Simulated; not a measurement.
A field-response calculation (clamped ions) of La2O3 (P-3m1) from a database of computed structures with the program, at the level r2SCAN. The geometry is the r2SCAN minimum.

```yaml
crystal:
  lattice:
    - [7.0069251275, -1.9678382945, -0.1895047745]
    - [7.0069251275, 1.9678382945, -0.1895047745]
    - [-1.7986250808, 0.0, 8.9862525574]
  atoms:
    - { symbol: La, position: [0.3068630447, 0.3068630447, 0.8598538068] }
    - { symbol: La, position: [0.6401923329, 0.6401923329, 0.5265116677] }
    - { symbol: La, position: [0.6931369553, 0.6931369553, 0.1401461932] }
    - { symbol: La, position: [0.02647653, 0.02647653, 0.8068126695] }
    - { symbol: La, position: [0.3598076671, 0.3598076671, 0.4734883323] }
    - { symbol: La, position: [0.97352347, 0.97352347, 0.1931873305] }
    - { symbol: O, position: [0.1598224539, 0.1598224539, 0.6735060514] }
    - { symbol: O, position: [0.1666543302, 0.1666543302, 0.3333222072] }
    - { symbol: O, position: [0.5068567463, 0.5068567463, 0.6598173535] }
    - { symbol: O, position: [0.1735187007, 0.1735187007, 0.9931501543] }
    - { symbol: O, position: [0.8264812993, 0.8264812993, 0.0068498457] }
    - { symbol: O, position: [0.8401775461, 0.8401775461, 0.3264939486] }
    - { symbol: O, position: [0.4931432537, 0.4931432537, 0.3401826465] }
    - { symbol: O, position: [0.8333456698, 0.8333456698, 0.6666777928] }
    - { symbol: O, position: [0.5, 0.5, 0.0] }
kpoints:
  mp_grid: { grid: [6, 6, 2] }
hamiltonian:
  xc: r2scan
scf:
  occupations: { method: fixed }
dielectric: {}
```

The output follows, shortened, with numbered blanks.
```
Pseudopotential: La, paw, valence charge 11, recommended cutoff 500 eV (meta_gga)
Pseudopotential: O, paw, valence charge 6, recommended cutoff 500 eV (meta_gga)
Functional definition: r2SCAN
Crystal: 15 atoms, lattice volume = 246.472 Å³
Basis set: ecut = 500 eV, 6245 PW (Γ)
Bands: 75, of which v1, the nominal top of the filled ones, is band 60 counted from 1 (59 counted from 0)
Symmetry: 4 space group operations
k-points: 40 of 72 (irreducible under 1 space group operation, time reversal used)
preconditioner: auto → Resta (q_TF=auto, 2.420 Å⁻¹)  ε∞=4.2  [insulator: Δε(μ)=4.533 eV  ℏωp=24.6 eV]
Free energy (F): -42737.149429 eV
Fermi energy:    9.389723 eV
--- Dielectric response (ions clamped): 3 representative field directions + reference, inside a basis on a mesh of 72 k-points ---
  ε∞ (high-frequency dielectric tensor):
        4.405268     0.000000     0.051214
        0.000000     4.492443     0.000000
        0.051214     0.000000     4.461122
  Born effective charges Z* (e; rows j = field, columns β = displacement):
    site 0:
[1]
    site 1:
[2]
    site 2:
[3]
    site 3:
[4]
    site 4:
[5]
    site 5:
[6]
    site 6:
[7]
    site 7:
[8]
    site 8:
[9]
    site 9:
[10]
    site 10:
[11]
    site 11:
[12]
    site 12:
[13]
    site 13:
[14]
    site 14:
[15]
  ε∞ is read to err by 3.9e-2, Z* by 2.3e-2 e
```

Task: Fill in the blanks. They hold the Born charges.

Result:
```
[1]
         3.91583    0.00000    0.17283
         0.00000    4.20891    0.00000
         0.17182    0.00000    4.10541
[2]
         3.91550    0.00000    0.17270
         0.00000    4.20906    0.00000
         0.17247    0.00000    4.10511
[3]
         3.91583    0.00000    0.17283
         0.00000    4.20891    0.00000
         0.17182    0.00000    4.10541
[4]
         3.91613    0.00000    0.17266
         0.00000    4.20824    0.00000
         0.17327    0.00000    4.10419
[5]
         3.91550    0.00000    0.17270
         0.00000    4.20906    0.00000
         0.17247    0.00000    4.10511
[6]
         3.91613    0.00000    0.17266
         0.00000    4.20824    0.00000
         0.17327    0.00000    4.10419
[7]
        -2.61363    0.00000   -0.14542
         0.00000   -2.86102    0.00000
        -0.14555    0.00000   -2.77384
[8]
        -2.60455    0.00000   -0.05492
         0.00000   -2.69623    0.00000
        -0.05358    0.00000   -2.66359
[9]
        -2.61326    0.00000   -0.14545
         0.00000   -2.86058    0.00000
        -0.14591    0.00000   -2.77274
[10]
        -2.61386    0.00000   -0.14506
         0.00000   -2.86077    0.00000
        -0.14513    0.00000   -2.77304
[11]
        -2.61386    0.00000   -0.14506
         0.00000   -2.86077    0.00000
        -0.14513    0.00000   -2.77304
[12]
        -2.61363    0.00000   -0.14542
         0.00000   -2.86102    0.00000
        -0.14555    0.00000   -2.77384
[13]
        -2.61326    0.00000   -0.14545
         0.00000   -2.86058    0.00000
        -0.14591    0.00000   -2.77274
[14]
        -2.60455    0.00000   -0.05492
         0.00000   -2.69623    0.00000
        -0.05358    0.00000   -2.66359
[15]
        -2.60435    0.00000   -0.05466
         0.00000   -2.69524    0.00000
        -0.05479    0.00000   -2.66302
```

The clamped-ion dielectric constant comes out as a tensor with principal values 4.37, 4.49, 4.49. Born charges, averaged over directions: La +4.08, O -2.75 to -2.65 e. The program notes that the ground state's band table doesn't vouch for all the bands that the response reads.

Wall time 2.1 min on 1 × NVIDIA H100 80GB HBM3 with 2 threads of AMD EPYC 7R13 Processor (Zen 3), on a shared host; peak host memory 7.1 GiB.

Calculated for a static, non-magnetic cell.
